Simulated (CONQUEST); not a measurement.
Crystal: ZnS.

```xyz
4
Lattice="3.8212 0.0000 0.0000 0.0000 3.8212 0.0000 0.0000 0.0000 5.4040" Properties=species:S:1:pos:R:3 pbc="T T T"
Zn    0.0000    1.9106    1.3510
Zn    1.9106    0.0000    4.0530
S     0.0000    0.0000    0.0000
S     1.9106    1.9106    2.7020
```

Base run:

| Property | Result |
| --- | --- |
| Program | CONQUEST 1.3 |
| Functional | PBE |
| Potentials or basis | PseudoDojo NC PBE, SZ, grid cutoff 120 Ha |
| k mesh | 7 × 7 × 5 |
| Occupations | fermi-dirac, width 0.05 eV |
| Spin | no spin polarisation |

Its results: band gap on the k mesh 1.53 eV; pressure 13.7 GPa.

Task: The run is repeated on the same cell with these changes: potentials or basis from PseudoDojo NC PBE, SZ, grid cutoff 120 Ha to PseudoDojo NC PBE, SZP, grid cutoff 120 Ha. What comes out?

Result: Band gap on the k mesh 2.48 eV; pressure 5.1 GPa.

Caveats: the atomic basis is small; an odd mesh through Γ misses points on the zone boundary, where band edges often lie; the basis of atomic orbitals isn't converged, which shifts pressures, moduli and gaps; the run breaks the cell's symmetry a little.

Timing: of two timed runs behind this (PBE single point), the shorter took 9.1 s of wall time and the longer 18 s, on one thread of Intel Xeon Platinum 8559C (Emerald Rapids). Launch command: `Conquest`. The hosts were shared, so the times are rough.
